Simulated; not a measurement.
Debugging a comparison of functionals at one structure of PbS, space group P-6m2 (the Python package of the program (0.2.0)).

`run_xc.py`:
```python
"""One structure of PbS under several functionals."""

import warnings

import dft as az
from tabulate import tabulate

config = {
    "kmesh": (6, 6, 6),
}


def main() -> None:
    warnings.simplefilter("ignore", az.DeckWarning)

    lattice = az.Lattice.of(
        [4.089698, 0.0, 0.0],
        [-2.044849, 3.541782, 0.0],
        [0.0, 0.0, 3.788167],
    )
    sites = [
        ("Pb", [0.0, 0.0, 0.0]),
        ("S", [2 / 3, 1 / 3, 0.5]),
    ]
    structure = az.Crystal(lattice=lattice)
    for symbol, position in sites:
        structure = structure.atom(symbol, position)

    model = (
        structure.calculation()
        .kpoints(*config["kmesh"])
        .occupations(az.OccupationsMethod.FIXED)
        .pseudopotentials("paw")
        .stress()
        .band_table()
    )

    rows = []
    for value in ["blyp", "lda", "pbesol"]:
        data = model.functional(value).run().report
        rows.append((value, data["free_energy_ev"] / len(data["lattice"]["sites"]), data["n_iterations"], sum(data["stress_gpa"][i][i] for i in range(3)) / 3, data["gap_by_band_count_ev"], data["n_kpoints"]))

    print(tabulate(rows, headers=["functional", "F/atom (eV)", "iterations", "P (GPa)", "gap by band count (eV)", "k-points"], floatfmt=".4f", tablefmt="grid"))


if __name__ == "__main__":
    main()
```

```console
$ python run_xc.py
RunWarning: iter 1: σ=0 fill of 10 bands saw a band overlap (occupied 7.9967 eV > unoccupied 7.7932 eV) — on an unconverged iterate often a transient of an unconverged empty band; one that stands at the close is told there (band_overlap_at_count); if the run fails to converge, the spectrum is likely genuinely metallic [...]
RunWarning: the bands overlap at the fill by count (10 filled at each k-point of a channel): the highest filled level, 8.157650 eV at k-index 24, stands 0.3593 eV over the lowest empty one, 7.798315 eV at k-index 27, so that a fill of the lowest levels lies lower and no gap is reported. A metal, or a carrier in a [...]
+--------------+---------------+--------------+-----------+--------------------------+------------+
| functional   |   F/atom (eV) |   iterations |   P (GPa) |   gap by band count (eV) |   k-points |
+==============+===============+==============+===========+==========================+============+
| blyp         |    -6421.1009 |            6 |    3.4069 |                  -0.3593 |         28 |
+--------------+---------------+--------------+-----------+--------------------------+------------+
| lda          |    -6236.3145 |            6 |   -4.2328 |                  -0.5962 |         28 |
+--------------+---------------+--------------+-----------+--------------------------+------------+
| pbesol       |    -6320.3238 |            6 |   -2.6562 |                  -0.5566 |         28 |
+--------------+---------------+--------------+-----------+--------------------------+------------+
```
(Warnings from the package without file and line, shortened, repeats left out.)

No error stopped it. What is wrong with the input all the same?

The fault: fixed occupations, though the bands overlap at this level of theory. The change:

```diff
--- before
+++ after
@@ -9,2 +9,4 @@
     "kmesh": (6, 6, 6),
+    "occupations": "fermi_dirac",
+    "sigma": 0.1,
 }
@@ -31,6 +33,5 @@
         .kpoints(*config["kmesh"])
-        .occupations(az.OccupationsMethod.FIXED)
+        .occupations(config["occupations"], width=config["sigma"])
         .pseudopotentials("paw")
         .stress()
-        .band_table()
     )
@@ -40,5 +41,5 @@
         data = model.functional(value).run().report
-        rows.append((value, data["free_energy_ev"] / len(data["lattice"]["sites"]), data["n_iterations"], sum(data["stress_gpa"][i][i] for i in range(3)) / 3, data["gap_by_band_count_ev"], data["n_kpoints"]))
+        rows.append((value, data["free_energy_ev"] / len(data["lattice"]["sites"]), data["n_iterations"], sum(data["stress_gpa"][i][i] for i in range(3)) / 3, data["n_kpoints"]))
 
-    print(tabulate(rows, headers=["functional", "F/atom (eV)", "iterations", "P (GPa)", "gap by band count (eV)", "k-points"], floatfmt=".4f", tablefmt="grid"))
+    print(tabulate(rows, headers=["functional", "F/atom (eV)", "iterations", "P (GPa)", "k-points"], floatfmt=".4f", tablefmt="grid"))
```

After the fix:

```console
$ python run_xc.py
+--------------+---------------+--------------+-----------+------------+
| functional   |   F/atom (eV) |   iterations |   P (GPa) |   k-points |
+==============+===============+==============+===========+============+
| blyp         |    -6421.1049 |            6 |    3.1637 |         28 |
+--------------+---------------+--------------+-----------+------------+
| lda          |    -6236.3206 |            6 |   -4.5180 |         28 |
+--------------+---------------+--------------+-----------+------------+
| pbesol       |    -6320.3296 |            6 |   -2.9450 |         28 |
+--------------+---------------+--------------+-----------+------------+
```

Caveats:
- BLYP can be off by several per cent in the lattices of metals, and by several GPa in the pressure at a fixed cell.
- The mesh is modest for a metal, so energies can be off by several to tens of meV an atom and pressures by half a GPa or more; differences at equal mesh fare better.
- Pressure is positive in compression.
- Spin-orbit coupling, which matters for elements this heavy, is left out.
- This cell is a computed structure, which may not be the phase found in nature.
- Total energies of different functionals can't be compared; pressures, moments and gaps at this one structure can.
- Hardware and time: 5.4 s on 1 thread of Arm Neoverse V2, with other jobs on the host, peak memory 0.38 GiB.
